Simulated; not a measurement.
# CsBr: a listed cell, distorted in several ways

A set of self-consistent runs on CsBr under moves of single atoms, random distortions, swapped elements, distortions that keep the symmetry, to map its energy surface near the listed cell.

The COD entry's cell or inner coordinates are ideal or old and differ from later refinements, so a difference from it is no clean test against experiment.

Program: an electronic-structure code. Level of theory: DFT PBEsol, scalar-relativistic, plane waves, PAW. These are calculated values, not measurements.

1 further run of the same task is left out (set aside as unsound or not needed).

### Step 1. The structure to begin with

It takes space group Pm-3m (No. 221, cubic). Conventional cell: a = 4.286 Å, b = 4.286 Å, c = 4.286 Å, α = 90.00°, β = 90.00°, γ = 90.00°. Around Cs (site symmetry m-3m) lie 8 Br at 3.71 Å. Around Br (site symmetry m-3m) lie 8 Cs at 3.71 Å.

Coordinates:

```
Cs Br
1.0
     4.28600    0.00000    0.00000
     0.00000    4.28600    0.00000
     0.00000    0.00000    4.28600
Cs Br
1 1
Direct
  0.00000 0.00000 0.00000
  0.50000 0.50000 0.50000
```

The structure comes from the Crystallography Open Database.

### Step 2. A single atom displaced

What differs from the listed cell: atom 2 (Br) moved by 0.15 Å.

Contents of input.yaml:

```yaml
crystal:
  lattice:
    - [4.286, 0.0, 0.0]
    - [0.0, 4.286, 0.0]
    - [0.0, 0.0, 4.286]
  atoms:
    - { symbol: Cs, position: [0.0, 0.0, 0.0] }
    - { symbol: Br, position: [0.5137377508, 0.4696103593, 0.5106112926] }
basis:
  ecutwfc: 420
kpoints:
  mp_grid: { grid: [6, 6, 6] }
hamiltonian:
  xc: pbesol
scf:
  occupations: { method: gaussian, width: 0.02 }
output:
  forces: true
  stress: true
  eigenvalues: true
  populations: true
```

Run with:

```console
$ dft run input.yaml --threads 1 --pin off --max-ram 1331MiB --backend cpu --events-out ev --progress --plain --runs-dir out
```

The program printed (excerpt; [...] marks lines left out):

```text
Warning: RAYON_NUM_THREADS=1 ignored (pool sized by the plan → 1); use --threads N
[...]
Pseudopotentials: kind: paw
Pseudopotential: Cs, paw, valence charge 9, recommended cutoff 420 eV (normal), Cs.paw
Pseudopotential: Br, paw, valence charge 7, recommended cutoff 420 eV (normal), Br.paw
Functional definition: PBEsol
[...]
Crystal: 2 atoms, lattice volume = 78.733 Å³
Basis set: ecut = 420 eV, 1551 PW (Γ), exchange–correlation on 60×60×60 points (8 copies of the dense FFT grid, shifted against one another)
Bands: 12, of which v1, the nominal top of the filled ones, is band 8 counted from 1 (7 counted from 0)
Symmetry: 1 space group operations
Space group: P1 (ITA 1), of the structure as read, at distance tolerance 4.3e-5 Å
k-points: 112 of 216 (time reversal used)
[...]
SCF iter   1: F=—  HF=-8325.819399 eV  |F-HF|=—  |Δ(HF+E_count)|=         —  Δρ=1.80e-3  dr2=4.31e-3  ethr=1.77e-3  ⟨swp⟩=8.2  Hψ=9790  notcnv=0
[...]
SCF iter   6: F=-8325.819498 eV  HF=-8325.819498 eV  |F-HF|=3.82e-10  |Δ(HF+E_count)|=   1.15e-7  Δρ=1.56e-6  dr2=2.71e-9  ethr=2.63e-10  ⟨swp⟩=3.3  Hψ=6093  notcnv=0
[...]
SCF converged after 6 iterations
Free energy (F): -8325.819498 eV
[...]
E sigma→0 (E₀):  -8325.819498 eV
Fermi energy:    5.147703 eV
[...]
--- Forces (eV/Å), atoms counted from 1 ---
  atom   1  Cs     0.04482296    -0.09514067     0.03477318
  atom   2  Br    -0.04482555     0.09514432    -0.03477595
[...]
--- Stress (GPa, compression-positive) ---
       -0.340800      -0.068731       0.024926
       -0.068731      -0.362542      -0.053282
        0.024926      -0.053282      -0.338349
  P = ⅓ Tr σ = -0.3472 GPa (-3.472 kbar)
--- Band table (eV; the first three rows and the last of 112) ---
  k-point 0: bands = ["-16.7522", "-9.4091", "-3.3281", "-3.3272", "-3.3243", "2.9632", "2.9732", "2.9789", "7.3165", "7.8008", "7.8343", "12.0934"]
[...]
--- Löwdin populations: 2 sites ---
  site symbol       q [e]
     0     Cs      8.2578
     1     Br      7.6573
  spilling = 0.005303 (of n_electrons = 16.000000)
```

It took 22 s on 1 thread of an x86-64 CPU, shared host; peak memory 0.43 GiB.

By site:

```csv
atom,Löwdin electrons
Cs1,8.26
Br2,7.66
```

### Step 3. A distortion that keeps the symmetry

The change: strain xx, yy, zz, yz, xz, xy = -1.8, -1.8, -1.8, +0.0, +0.0, +0.0 %.

Contents of input.yaml:

```yaml
crystal:
  lattice:
    - [4.2086377, 0.0, 0.0]
    - [0.0, 4.2086377, 0.0]
    - [0.0, 0.0, 4.2086377]
  atoms:
    - { symbol: Cs, position: [0.0, 0.0, 0.0] }
    - { symbol: Br, position: [0.5, 0.5, 0.5] }
basis:
  ecutwfc: 420
kpoints:
  mp_grid: { grid: [6, 6, 6] }
hamiltonian:
  xc: pbesol
scf:
  occupations: { method: gaussian, width: 0.02 }
output:
  forces: true
  stress: true
  eigenvalues: true
```

Run with:

```console
$ dft run input.yaml --threads 1 --pin off --max-ram 1331MiB --backend cpu --events-out ev --progress --plain --runs-dir out
```

The program printed (excerpt; [...] marks lines left out):

```text
Warning: RAYON_NUM_THREADS=1 ignored (pool sized by the plan → 1); use --threads N
[...]
Pseudopotentials: kind: paw
Pseudopotential: Cs, paw, valence charge 9, recommended cutoff 420 eV (normal), Cs.paw
Pseudopotential: Br, paw, valence charge 7, recommended cutoff 420 eV (normal), Br.paw
Functional definition: PBEsol
[...]
Crystal: 2 atoms, lattice volume = 74.546 Å³
Basis set: ecut = 420 eV, 1419 PW (Γ), exchange–correlation on 60×60×60 points (8 copies of the dense FFT grid, shifted against one another)
Bands: 12, of which v1, the nominal top of the filled ones, is band 8 counted from 1 (7 counted from 0)
Symmetry: 48 space group operations
Space group: Pm-3m (ITA 221), of the structure as read, at distance tolerance 4.2e-5 Å
k-points: 20 of 216
[...]
SCF iter   1: F=—  HF=-8325.829000 eV  |F-HF|=—  |Δ(HF+E_count)|=         —  Δρ=1.92e-3  dr2=4.54e-3  ethr=1.77e-3  ⟨swp⟩=8.0  Hψ=1723  notcnv=0
[...]
SCF iter   6: F=-8325.828917 eV  HF=-8325.828917 eV  |F-HF|=5.82e-11  |Δ(HF+E_count)|=   2.80e-8  Δρ=4.81e-7  dr2=1.77e-10  ethr=5.99e-11  ⟨swp⟩=3.2  Hψ=1014  notcnv=0
[...]
SCF converged after 6 iterations
Free energy (F): -8325.828917 eV
[...]
E sigma→0 (E₀):  -8325.828917 eV
Fermi energy:    5.736170 eV
[...]
--- Forces (eV/Å), atoms counted from 1 ---
  atom   1  Cs    -0.00000000     0.00000000     0.00000000
  atom   2  Br    -0.00000000    -0.00000000     0.00000000
[...]
--- Stress (GPa, compression-positive) ---
        0.400889       0.000000       0.000000
        0.000000       0.400889       0.000000
        0.000000       0.000000       0.400889
  P = ⅓ Tr σ = 0.4009 GPa (4.009 kbar)
--- Band table (eV; the first three rows and the last of 20) ---
  k-point 0: bands = ["-16.2169", "-9.0034", "-2.7662", "-2.7662", "-2.7662", "3.4673", "3.4673", "3.4673", "8.0049", "8.1967", "8.1967", "12.7441"]
[...]
```

Wall time 3.1 s (1 thread of an x86-64 CPU, shared host); peak memory 0.34 GiB.

### Step 4. A single atom displaced

The change: atom 1 (Cs) moved by 0.09 Å.

Contents of input.yaml:

```yaml
crystal:
  lattice:
    - [4.286, 0.0, 0.0]
    - [0.0, 4.286, 0.0]
    - [0.0, 0.0, 4.286]
  atoms:
    - { symbol: Cs, position: [0.0157792814, -0.0138427438, 0.0006019599] }
    - { symbol: Br, position: [0.5, 0.5, 0.5] }
basis:
  ecutwfc: 420
kpoints:
  mp_grid: { grid: [6, 6, 6] }
hamiltonian:
  xc: pbesol
scf:
  occupations: { method: gaussian, width: 0.02 }
output:
  forces: true
  stress: true
  eigenvalues: true
```

Run with:

```console
$ dft run input.yaml --threads 1 --pin off --max-ram 1331MiB --backend cpu --events-out ev --progress --plain --runs-dir out
```

The program printed (excerpt; [...] marks lines left out):

```text
Warning: RAYON_NUM_THREADS=1 ignored (pool sized by the plan → 1); use --threads N
[...]
Pseudopotentials: kind: paw
Pseudopotential: Cs, paw, valence charge 9, recommended cutoff 420 eV (normal), Cs.paw
Pseudopotential: Br, paw, valence charge 7, recommended cutoff 420 eV (normal), Br.paw
Functional definition: PBEsol
[...]
Crystal: 2 atoms, lattice volume = 78.733 Å³
Basis set: ecut = 420 eV, 1551 PW (Γ), exchange–correlation on 60×60×60 points (8 copies of the dense FFT grid, shifted against one another)
Bands: 12, of which v1, the nominal top of the filled ones, is band 8 counted from 1 (7 counted from 0)
Symmetry: 1 space group operations
Space group: P1 (ITA 1), of the structure as read, at distance tolerance 4.3e-5 Å
k-points: 112 of 216 (time reversal used)
[...]
SCF iter   1: F=—  HF=-8325.824648 eV  |F-HF|=—  |Δ(HF+E_count)|=         —  Δρ=1.79e-3  dr2=4.29e-3  ethr=1.77e-3  ⟨swp⟩=8.2  Hψ=9799  notcnv=0
[...]
SCF iter   6: F=-8325.824746 eV  HF=-8325.824746 eV  |F-HF|=6.11e-10  |Δ(HF+E_count)|=   8.19e-8  Δρ=1.17e-6  dr2=1.37e-9  ethr=2.88e-10  ⟨swp⟩=3.3  Hψ=5996  notcnv=0
[...]
SCF converged after 6 iterations
Free energy (F): -8325.824746 eV
[...]
E sigma→0 (E₀):  -8325.824746 eV
Fermi energy:    5.147970 eV
[...]
--- Forces (eV/Å), atoms counted from 1 ---
  atom   1  Cs    -0.04877619     0.04293257    -0.00188934
  atom   2  Br     0.04878289    -0.04293749     0.00188768
[...]
--- Stress (GPa, compression-positive) ---
       -0.415561      -0.035768       0.001569
       -0.035768      -0.413922      -0.001381
        0.001569      -0.001381      -0.408313
  P = ⅓ Tr σ = -0.4126 GPa (-4.126 kbar)
--- Band table (eV; the first three rows and the last of 112) ---
  k-point 0: bands = ["-16.7559", "-9.4056", "-3.3301", "-3.3297", "-3.3288", "2.9743", "2.9790", "2.9793", "7.3166", "7.7992", "7.8089", "12.0994"]
[...]
```

Run time: 16 s. Hardware: 1 thread of an x86-64 CPU, shared host; peak memory 0.45 GiB.

### Step 5. One element swapped, cell strained: Br → I, first probe

What differs from the listed cell: I takes all sites of Br, and lengths are scaled by 1.031 as a first guess of the size; strain xx, yy, zz, yz, xz, xy = +4.0, +4.0, +4.0, +0.0, +0.0, +0.0 %.

Contents of input.yaml:

```yaml
crystal:
  lattice:
    - [4.5964665127, 0.0, 0.0]
    - [0.0, 4.5964665127, 0.0]
    - [0.0, 0.0, 4.5964665127]
  atoms:
    - { symbol: Cs, position: [0.0, 0.0, 0.0] }
    - { symbol: I, position: [0.5, 0.5, 0.5] }
basis:
  ecutwfc: 420
kpoints:
  mp_grid: { grid: [4, 4, 4] }
hamiltonian:
  xc: pbesol
scf:
  occupations: { method: gaussian, width: 0.1 }
output:
  forces: true
  stress: true
  eigenvalues: true
```

Run with:

```console
$ dft run input.yaml --threads 1 --pin off --max-ram 1331MiB --backend cpu --events-out ev --progress --plain --runs-dir out
```

The program printed (excerpt; [...] marks lines left out):

```text
Warning: RAYON_NUM_THREADS=1 ignored (pool sized by the plan → 1); use --threads N
[...]
Pseudopotentials: kind: paw
Pseudopotential: Cs, paw, valence charge 9, recommended cutoff 420 eV (normal), Cs.paw
Pseudopotential: I, paw, valence charge 17, recommended cutoff 420 eV (normal), I.paw
Functional definition: PBEsol
[...]
Crystal: 2 atoms, lattice volume = 97.112 Å³
Basis set: ecut = 420 eV, 1863 PW (Γ), exchange–correlation on 64×64×64 points (8 copies of the dense FFT grid, shifted against one another)
Bands: 17, of which v1, the nominal top of the filled ones, is band 13 counted from 1 (12 counted from 0)
Symmetry: 48 space group operations
Space group: Pm-3m (ITA 221), of the structure as read, at distance tolerance 4.6e-5 Å
k-points: 10 of 64
[...]
SCF iter   1: F=—  HF=-13021.157488 eV  |F-HF|=—  |Δ(HF+E_count)|=         —  Δρ=1.51e-3  dr2=2.61e-3  ethr=1.77e-3  ⟨swp⟩=7.9  Hψ=970  notcnv=0
[...]
SCF iter   6: F=-13021.158232 eV  HF=-13021.158232 eV  |F-HF|=5.38e-9  |Δ(HF+E_count)|=   1.93e-8  Δρ=1.21e-6  dr2=1.92e-9  ethr=2.54e-10  ⟨swp⟩=4.7  Hψ=908  notcnv=0
[...]
SCF converged after 6 iterations
Free energy (F): -13021.158232 eV
[...]
E sigma→0 (E₀):  -13021.158232 eV
Fermi energy:    5.520636 eV
[...]
--- Forces (eV/Å), atoms counted from 1 ---
  atom   1  Cs    -0.00000000     0.00000000    -0.00000000
  atom   2  I      0.00000000     0.00000000     0.00000000
[...]
--- Stress (GPa, compression-positive) ---
       -0.628723       0.000000       0.000000
        0.000000      -0.628723       0.000000
        0.000000       0.000000      -0.628723
  P = ⅓ Tr σ = -0.6287 GPa (-6.287 kbar)
--- Band table (eV; the first three rows and the last of 10) ---
  k-point 0: bands = ["-39.1603", "-39.1603", "-39.1603", "-39.1589", "-39.1589", "-16.6826", "-6.9718", "-3.3646", "-3.3646", "-3.3646", "3.6016", "3.6016", "3.6016", "7.3460", "7.8196", "7.8196", "11.4150"]
[...]
```

Wall time 2.7 s (1 thread of an x86-64 CPU, shared host); peak memory 0.35 GiB.

(Part 1 of 2 ends here.)
